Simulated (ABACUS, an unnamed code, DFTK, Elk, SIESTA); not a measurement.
**GaP: energy against volume and a worked fit**

It takes space group F-43m (No. 216, cubic). The conventional cell has a = 5.451 Å, b = 5.451 Å, c = 5.451 Å, α = 90.00°, β = 90.00°, γ = 90.00°. Around Ga (site symmetry -43m) lie 4 P at 2.36 Å. P (site symmetry -43m) is surrounded by 4 Ga at 2.36 Å.

The cell was scaled at fixed shape and fractions and run with SIESTA, files PseudoDojo sr-pbe-0.4.1-standard, DZP (energy shift 0.003 Ry; two zetas on semicore shells); PBE, k mesh 8 × 8 × 8 on the cell of 2 atoms, fermi-dirac occupations of 0.05 eV, no spin polarisation, no spin-orbit coupling. Energies are those that the program minimises, any entropy of the smearing included.

```tsv
V (Å³/atom)	energy over the lowest row (meV/atom)
19.0260	53.35
19.4308	?
19.8356	17.03
20.2404	6.88
20.6452	1.29
21.0500	0.00
21.4548	2.12
```

Fit the third-order Birch-Murnaghan form, give V0, B0 and B′, and predict the energy left open.

With y = (V0/V)^(2/3), E = E0 + (9 V0 B0/16) [(y - 1)³ B′ + (y - 1)² (6 - 4y)]. Least squares through the rows shown give V0 = 20.9988 Å³/atom, E0 = -0.11 meV, B0 = 76.02 GPa (1 eV/Å³ = 160.218 GPa) and B′ = 4.94, with a largest miss of 0.08 meV, so B0 and B′ are loose. At V = 19.4308 the form with these constants gives 32.28 meV; the run gave 32.33 meV an atom. Other set-ups at this level, from all their volumes (Å³/atom, GPa): ABACUS, PseudoDojo NC SR 0.4.1 PBE standard, plane waves: V0 20.892, B0 76.76; the unnamed code, unnamed-code PAW (earlier soft set): V0 20.871, B0 76.89; DFTK, PseudoDojo SR PBE 0.4.1 standard (PBE): V0 20.894, B0 76.73; Elk, all-electron APW+lo, large basis: V0 20.867, B0 76.82. Measured volume: 20.24 Å³/atom at 298 K (a printed reference work), so the fit lies +3.7 % from it. The runs are for a static lattice.

Wall-clock times with 2 atoms in the input: PBE equation of state in the unnamed code, 9.8 s on one thread. Each time covers all that its run computed. The hosts were shared with other jobs. The unnamed code was a development build.
